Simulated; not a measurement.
**PdPt: relaxation of cell and atoms with PBEsol**

The system is PdPt.

```
Pt Pd
1.0
     1.38340    0.79871    4.56037
    -1.38340    0.79871    4.56037
     0.00000   -1.59741    4.56037
Pt Pd
1 1
Direct
  0.50000 0.50000 0.50000
  0.00000 0.00000 0.00000
```

The cell comes from a database or a generator and needn't be the stable form of this composition.

```
Program             : unnamed code
Task                : relaxation of cell and atoms
Functional          : PBEsol
Potentials or basis : all-electron LAPW, scalar-relativistic
Basis error allowed : 0.001 eV/atom
k mesh              : 11 × 11 × 11
Occupations         : fermi-dirac, width 0.05 eV
Spin                : no spin polarisation
```

```yaml
Relaxed_volume: 14.74 Å³/atom
Relaxed_cell: a = 4.765 Å, b = 4.765 Å, c = 4.765 Å, α = 33.58°, β = 33.58°, γ = 33.58°
Space_group_after_relaxing_to_0.05_Å: R-3m (No. 166)
Energy_gained_by_relaxing: 7.6 meV/atom
Ionic_steps: 5
Pressure_after_relaxing: 0.0 GPa
```

The path:
```
step  energy change (eV)  largest force (eV/Å)  volume (Å³)
   1              0.0000                0.0000        30.23
   2             -0.0150                0.0000        29.53
   3             -0.0152                0.0000        29.46
   4             -0.0152                0.0000        29.47
   5             -0.0152                0.0000        29.47
```

Final structure:
```xyz
2
Lattice="1.3763 0.7946 4.4918 -1.3763 0.7946 4.4918 0.0000 -1.5892 4.4918" Properties=species:S:1:pos:R:3 pbc="T T T"
Pt    0.0000    0.0000    6.7377
Pd    0.0000    0.0000    0.0000
```

Wall time 3 min on 1 thread of AMD EPYC 7R13 Processor (Zen 3), with other jobs on the host, peak memory 0.78 GiB.

Spin-orbit coupling is left out, which matters for the levels of Pt.
